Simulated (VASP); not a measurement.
The system is CuPd (Skaergaardite).

```
Cu Pd
1.0
     2.98800    0.00000    0.00000
     0.00000    2.98800    0.00000
     0.00000    0.00000    2.98800
Cu Pd
1 1
Direct
  0.00000 0.00000 0.00000
  0.50000 0.50000 0.50000
```

```yaml
Program: VASP 6.6.1
Task: relaxation of cell and atoms
Functional: PBE
Potentials_or_basis: VASP PAW PBE potentials, release 64 (Cu, Pd)
Cutoff: 600 eV
k_mesh: 12 × 12 × 12
Occupations: methfessel-paxton, width 0.1 eV
Spin: no spin polarisation
```

At the start: pressure 4.3 GPa; volume 13.34 Å³/atom.

How do energy, volume and symmetry change on relaxing?

Over 3 steps the energy falls by 4.8 meV/atom and the volume is 13.71 Å³/atom (+2.8 %); space group Pm-3m (No. 221, to 0.05 Å).

The path:
```
step  energy change (eV)  largest force (eV/Å)  pressure (GPa)  volume (Å³)
   1              0.0000                0.0000            4.26        26.68
   2             -0.0024                0.0000           -3.52        28.07
   3             -0.0097                0.0000           -0.07        27.42
```

Final structure:
```
Cu Pd
1.0
     3.01537    0.00000    0.00000
     0.00000    3.01537    0.00000
     0.00000    0.00000    3.01537
Cu Pd
1 1
Direct
  0.00000 0.00000 0.00000
  0.50000 0.50000 0.50000
```

Timing: the PBE cell relaxation behind this (2 atoms in its input) took 50 s (wall time) on one MPI rank of Intel Xeon Platinum 8259CL (Skylake/Cascade Lake). Command: `mpirun -np 1 vasp_std > vasp.out`. The host was shared with other jobs.
